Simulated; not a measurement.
# Calculated ¹⁷O NMR of the central transition for CaB2H8O8

Cell: a Materials Project structure (computed, not necessarily an observed phase), atoms as given.

```yaml
crystal:
  lattice:
    - [5.63980, 0.00000, 0.00000]
    - [2.44889, 7.25118, 0.00000]
    - [2.29604, 2.74513, 7.00384]
  atoms:
    - { symbol: Ca, position: [0.14996, 0.23308, 0.82416] }
    - { symbol: Ca, position: [0.85004, 0.76692, 0.17584] }
    - { symbol: B, position: [0.82113, 0.03318, 0.76436] }
    - { symbol: B, position: [0.17887, 0.96682, 0.23564] }
    - { symbol: B, position: [0.40928, 0.42569, 0.28618] }
    - { symbol: B, position: [0.59072, 0.57431, 0.71382] }
    - { symbol: H, position: [0.45155, 0.04796, 0.29416] }
    - { symbol: H, position: [0.54845, 0.95204, 0.70584] }
    - { symbol: H, position: [0.62466, 0.20938, 0.92367] }
    - { symbol: H, position: [0.37534, 0.79062, 0.07633] }
    - { symbol: H, position: [0.92003, 0.27560, 0.54460] }
    - { symbol: H, position: [0.07997, 0.72440, 0.45540] }
    - { symbol: H, position: [0.12628, 0.79923, 0.78347] }
    - { symbol: H, position: [0.87372, 0.20077, 0.21653] }
    - { symbol: H, position: [0.58819, 0.15362, 0.44547] }
    - { symbol: H, position: [0.41181, 0.84638, 0.55453] }
    - { symbol: H, position: [0.66735, 0.53532, 0.04882] }
    - { symbol: H, position: [0.33265, 0.46468, 0.95118] }
    - { symbol: H, position: [0.54877, 0.60274, 0.46228] }
    - { symbol: H, position: [0.45123, 0.39726, 0.53772] }
    - { symbol: H, position: [0.85883, 0.64310, 0.79016] }
    - { symbol: H, position: [0.14117, 0.35690, 0.20984] }
    - { symbol: O, position: [0.58433, 0.07443, 0.69756] }
    - { symbol: O, position: [0.41567, 0.92557, 0.30244] }
    - { symbol: O, position: [0.76342, 0.09036, 0.93596] }
    - { symbol: O, position: [0.23658, 0.90964, 0.06404] }
    - { symbol: O, position: [0.00535, 0.14354, 0.61856] }
    - { symbol: O, position: [0.99465, 0.85646, 0.38144] }
    - { symbol: O, position: [0.05933, 0.17994, 0.16750] }
    - { symbol: O, position: [0.94067, 0.82006, 0.83250] }
    - { symbol: O, position: [0.55638, 0.22128, 0.31384] }
    - { symbol: O, position: [0.44362, 0.77872, 0.68616] }
    - { symbol: O, position: [0.41696, 0.43493, 0.83486] }
    - { symbol: O, position: [0.58304, 0.56507, 0.16514] }
    - { symbol: O, position: [0.30830, 0.45288, 0.47115] }
    - { symbol: O, position: [0.69170, 0.54712, 0.52885] }
    - { symbol: O, position: [0.19808, 0.47573, 0.18752] }
    - { symbol: O, position: [0.80192, 0.52427, 0.81248] }
```

Sites (sets of like atoms) are named by element and the number of their first atom in this list.

Level of theory: DFT, PBE, plane waves and PAW, scalar-relativistic, 420 eV cutoff, Γ-centred 4×4×3 k-points, Fermi–Dirac smearing 0.02 eV.

¹⁷O has I = 5/2 and Q = -25.58 mb (Pyykkö 2018); at 23.5 T its Larmor frequency is ν₀ = 135.7 MHz. Only the quadrupole interaction is simulated: positions count from each site's isotropic chemical shift, and J coupling is left out, as are shift anisotropy and dipolar coupling, which fast spinning averages.

Question: Simulate the second-order pattern (fast magic-angle spinning, Gaussian broadening 0.1 kHz) of site O25 (1 H at 0.98 Å, 1 B at 1.51 Å, angle 111°; also 2 Ca at 2.39–2.51 Å).

Answer: The calculation gives C_Q = -6.38 MHz and η = 0.76, so ν_Q = 0.957 MHz and the centre of gravity lies at -15.9 ppm (-2.15 kHz).

(offset (kHz), height): (-5.206, 0), (-5.030, 0), (-4.853, 7), (-4.677, 8), (-4.500, 10), (-4.324, 19), (-4.147, 20), (-3.971, 21), (-3.794, 22), (-3.618, 23), (-3.441, 25), (-3.265, 27), (-3.088, 29), (-2.912, 33), (-2.735, 58), (-2.559, 100), (-2.382, 77), (-2.206, 74), (-2.029, 87), (-1.853, 69), (-1.676, 56), (-1.500, 48), (-1.323, 44), (-1.147, 40), (-0.970, 37), (-0.794, 35), (-0.617, 33), (-0.441, 31), (-0.264, 29), (-0.088, 22), (0.089, 1), (0.265, 0)

The largest force is 0.3 eV/Å, so the atoms aren't at the calculated equilibrium and relaxing them would move these values.

Time and hardware: the run behind this (38 atoms in its input) needed 68 s of wall time on one thread of Arm Neoverse V2. Launch command: `dft run input.yaml --threads 1 --pin off --max-ram 2560MiB --backend cpu --events-out ev --progress --plain --runs-dir out`. The host was shared with other jobs. The program was a development build.
